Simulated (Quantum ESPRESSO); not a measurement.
# MnAlGe under changes of volume

One of the cells (15.148 Å³/atom); the others are scaled copies at fixed shape and fractional positions:

```
Ge Mn Al
1.0
     3.91400    0.00000    0.00000
     0.00000    3.91400    0.00000
     0.00000    0.00000    5.93300
Ge Mn Al
2 2 2
Direct
  0.00000 0.50000 0.72000
  0.50000 0.00000 0.28000
  0.50000 0.50000 0.00000
  0.00000 0.00000 0.00000
  0.00000 0.50000 0.27300
  0.50000 0.00000 0.72700
```

```yaml
Program: Quantum ESPRESSO 7.5
Functional: LDA
Potentials_or_basis: GBRV 1.5 LDA
Cutoff: 612 eV
Density_cutoff: 4898 eV
k_mesh: 5 × 5 × 4
Occupations: fermi-dirac, width 0.05 eV
Spin: collinear spin, ferromagnetic start
Starting_moments: "[0.0, 0.0, 4.0, 4.0, 0.0, 0.0] μB"
```

```tsv
volume (Å³/atom)	energy over the lowest point (meV/atom)	pressure (GPa)	moment (μB per cell)
14.239	0.00	-2.3	3.16
14.542	6.75	-5.1	3.18
14.845	18.53	-7.6	3.19
15.148	34.79	-9.8	3.22
15.451	55.03	-11.8	3.25
15.754	78.72	-13.4	3.30
16.057	?	?	?
```

Question: What does the run at 16.057 Å³/atom give?

Answer: Energy over the lowest point 105.34 meV/atom; pressure -14.8 GPa; moment 3.40 μB per cell.

Worked out: A Birch-Murnaghan fit of order 3 (a polynomial in V^(-2/3)) to the other rows has its minimum at 14.04 Å³/atom, just outside them, with B0 = V·E''(V) = 152 GPa and B' = 4.7 at fixed shape and positions, which overstates the stiffness. It gives 105.51 meV/atom at 16.057 Å³/atom, against the run's 105.34, and -dE/dV = -14.9 GPa, against -14.8. A parabola through the other rows of the moment, of slope 0.184 μB per Å³/atom there, extrapolates to 3.35 μB, against the run's 3.40.

Energies are extrapolated to zero smearing.

Run times: 7 timed runs behind this (LDA single point; inputs of 6 atoms) took 60 to 90 s of wall time each (median 66 s), on 2 MPI ranks of Arm Neoverse V2. Launch command: `OMP_NUM_THREADS=1 mpirun -n 2 pw.x -nk 2 -in pw.in > pw.out`. The hosts were shared with other jobs, which can slow a run.
